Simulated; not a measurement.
# Sc: the effect of functional

Crystal: Sc.

```
CELL_PARAMETERS angstrom
3.30900 0.00000 0.00000
-1.65450 2.86568 0.00000
0.00000 0.00000 5.27330
ATOMIC_POSITIONS crystal
Sc 0.66667 0.33333 0.75000
Sc 0.33333 0.66667 0.25000
```

Alike in all runs:

| Quantity | Value |
| --- | --- |
| Program | unnamed code |
| Task | band structure |
| Potentials or basis | all-electron LAPW, scalar-relativistic |
| Basis error allowed | 0.001 eV/atom |
| k mesh | 9 × 9 × 5 |
| Occupations | fermi-dirac, width 0.05 eV |
| Spin | no spin polarisation |

Question: One run gave: pressure -0.7 GPa. Which functional did it use?
A. LDA
B. PBE
C. PBEsol
D. r2SCAN

Answer: B.

```tsv
functional	cutoff	pressure (GPa)
PBEsol	167 eV (chosen from the basis error)	-2.8
LDA	168 eV (chosen from the basis error)	-5.3
r2SCAN	167 eV (chosen from the basis error)	-0.1
PBE	167 eV (chosen from the basis error)	-0.7
```

Timing: 4 timed runs behind this (inputs of 2 atoms) took 6.4 to 8.4 s of wall time each, on one thread of Arm Neoverse V2. The hosts were shared with other jobs. The program was a development build.
